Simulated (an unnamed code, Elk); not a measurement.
**Core levels of GaAs**

```xyz
2
Lattice="0.0000 2.8268 2.8268 2.8268 0.0000 2.8268 2.8268 2.8268 0.0000" Properties=species:S:1:pos:R:3 pbc="T T T"
Ga    0.0000    0.0000    0.0000
As    4.2403    4.2403    4.2403
```

Atoms are numbered in the order listed.

The cell is COD entry 9008845, as deposited and not checked against the literature; nothing was relaxed.

Computed with DFT, PBE, all-electron APW+lo, Dirac cores, scalar-relativistic bands in Elk 11.2.3 with local patches.

Numerical set-up: a Γ-centred 9×9×9 k mesh, Fermi–Dirac smearing of 0.0544 eV, R·Kmax = 8 on the mean sphere radius, lmax = 10, no spin polarisation; the unnamed code's LAPW agrees with Elk's plain run of this crystal within 0.15 eV in the gap (where the two part, Elk's levels and gaps are left out).

Levels are Kohn–Sham eigenvalues in eV below the valence-band top. Cores are solved by the Dirac equation on point nuclei, without Breit or QED terms; the bands are scalar-relativistic. These are initial-state values: measured binding energies are usually larger (except deep s levels of the heaviest atoms), while splittings and shifts carry over better.

Ga1 (sphere radius 2.12 bohr, 29.10 e inside): 1s 10222.5, 2s 1257.32, 2p1/2 1112.46, 2p3/2 1084.80, 3s 143.59, 3p1/2 96.78, 3p3/2 93.16

**Question.** List the core levels of As2.

**Answer.** 1s 11710.3, 2s 1480.58, 2p1/2 1322.16, 2p3/2 1285.60, 3s 184.71, 3p1/2 131.50, 3p3/2 126.48.

**Question.** What are the spin–orbit splittings of the core shells of Ga1?

**Answer.** 2p 27.7 eV, 3p 3.6 eV.

Shifts from these values (positive: deeper below the valence-band top) under changes of the run:

```tsv
change	Ga1 1s (eV)	Ga1 3p3/2 (eV)	As2 1s (eV)	As2 3p3/2 (eV)
functional AM05	?	-0.27	?	-0.29
volume scaled by 1.03	-0.02	-0.04	-0.01	-0.03
volume scaled by 0.97	+0.03	+0.04	+0.02	+0.03
functional revPBE	+0.76	+0.04	+0.79	+0.03
volume scaled by 0.94	+0.06	+0.10	+0.04	+0.07
volume scaled by 0.98	+0.02	+0.03	+0.01	+0.02
volume scaled by 1.01	-0.01	-0.01	-0.01	-0.01
volume scaled by 1.04	-0.03	-0.05	-0.02	-0.04
volume scaled by 0.96	+0.04	+0.06	+0.03	+0.05
volume scaled by 0.99	+0.01	+0.01	+0.01	+0.01
volume scaled by 1.02	-0.02	-0.03	-0.01	-0.02
volume scaled by 1.06	-0.04	-0.07	-0.03	-0.05
```

**Question.** Give the missing entry: row "functional AM05", column "Ga1 1s (eV)".

**Answer.** -17.84.

**Question.** What belongs in the row "functional AM05", column "As2 1s (eV)"?

**Answer.** -19.19.

Wall time of the runs with 2 atoms in the input: unnamed code, 60 s. They ran on one thread of various Arm Neoverse processors (where recorded). The times give a sense of scale. Some hosts were shared with other jobs. The unnamed code was a development build.
